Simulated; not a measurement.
**BaThO₃: computed DOS**

Space group Pm-3m (No. 221). a = 4.480 Å, b = 4.480 Å, c = 4.480 Å, α = 90.00°, β = 90.00°, γ = 90.00°
```json
{"atom": "Ba", "site": "1a", "symmetry": "m-3m", "x": "0.0000", "y": "0.0000", "z": "0.0000"}
{"atom": "Th", "site": "1b", "symmetry": "m-3m", "x": "0.5000", "y": "0.5000", "z": "0.5000"}
{"atom": "O", "site": "3c", "symmetry": "4/mm.m", "x": "0.5000", "y": "0.5000", "z": "0.0000"}
```

The runs use the primitive cell with vectors (4.480, 0.000, 0.000), (0.000, 4.480, 0.000), (0.000, 0.000, 4.480) Å, to which the k mesh refers.

The cell comes from COD entry 1010407, which wasn't checked; take it as a given geometry. It is an old determination, and later ones may differ.

Spin–orbit coupling is left out, though it moves levels of the heavy atoms by tenths of an eV or more.

Theory: DFT, PBE, all-electron LAPW, scalar-relativistic.

The runs use a Γ-centred 5×5×5 k mesh, Fermi–Dirac smearing of 0.02 eV, basis error target 1 meV/atom, no spin polarisation.

States per eV and cell, averaged over 0.4 eV, from -4.3 to 5.5 eV, with energies (bin centres) from the valence-band top; empty bins are left out. The partial columns, the largest 4 alone, are projections on Löwdin-orthogonalised atomic shells (those that the program's projection atoms carry: the occupied ones and, for some elements, an empty d or f shell; other empty shells have no column), summed over atoms of an element. Weights on diffuse s and p shells depend on that basis and aren't pure angular character.

```
E (eV)  total  O 2p  Th 5f  Th 6d  Ba 6s
  -4.2   0.05  0.03   0.00   0.01   0.00
  -3.8   2.40  1.63   0.03   0.58   0.08
  -3.4   5.93  4.25   0.10   1.17   0.10
  -3.0   7.25  5.48   0.20   1.11   0.04
  -2.6   6.52  5.27   0.35   0.58   0.03
  -2.2   5.94  5.06   0.45   0.14   0.03
  -1.8   4.82  4.31   0.22   0.03   0.05
  -1.4   5.98  5.04   0.21   0.15   0.02
  -1.0   2.62  2.03   0.14   0.07   0.00
  -0.6   2.06  1.53   0.21   0.03   0.00
  -0.2   1.42  1.04   0.17   0.01   0.00
   3.0   0.01  0.00   0.00   0.00   0.00
   3.4   0.44  0.01   0.01   0.07   0.02
   3.8   1.66  0.04   0.09   0.38   0.07
   4.2   7.05  0.27   0.83   0.94   0.46
   4.6   7.31  0.41   1.10   1.01   0.54
   5.0   5.16  0.30   1.19   0.93   0.19
   5.4   4.95  0.24   1.84   0.70   0.20
```

(1) Which of the resolved shells contributes most in the top eV of the valence band?

## Answers

(1) O 2p, with 74 % of all states there; Th 6p follows with 12 %.

The run behind this (5 atoms in its input) took 40 s on 2 threads (processor not recorded). The program was a development build.
